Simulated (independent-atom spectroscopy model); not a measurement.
## Neutron scattering length density of K₂HfF₆

Material: K₂HfF₆, density 4.875 g/cm³ (from a DFT-relaxed cell). Calculated from tabulated bound coherent scattering lengths (real part) and cross sections, with absorption scaled as 1/v; nuclear scattering only. The compound holds a resonant absorber, so the scattering length and the 1/v rule are uncertain.

Wavelength 4 Å.

```
Scattering length density                                : 3.88 × 10⁻⁶ Å⁻²
Critical q                                               : 0.0140 Å⁻¹
Absorption coefficient                                   : 1.91 cm⁻¹
Incoherent coefficient                                   : 0.0249 cm⁻¹
N × coherent cross section (no crystal structure)        : 0.278 cm⁻¹
1/e length, absorption and incoherent                    : 5.17 mm
X-ray scattering length density at Cu Kα (rₑNΣf₁, Henke) : 35.5 × 10⁻⁶ Å⁻²
```
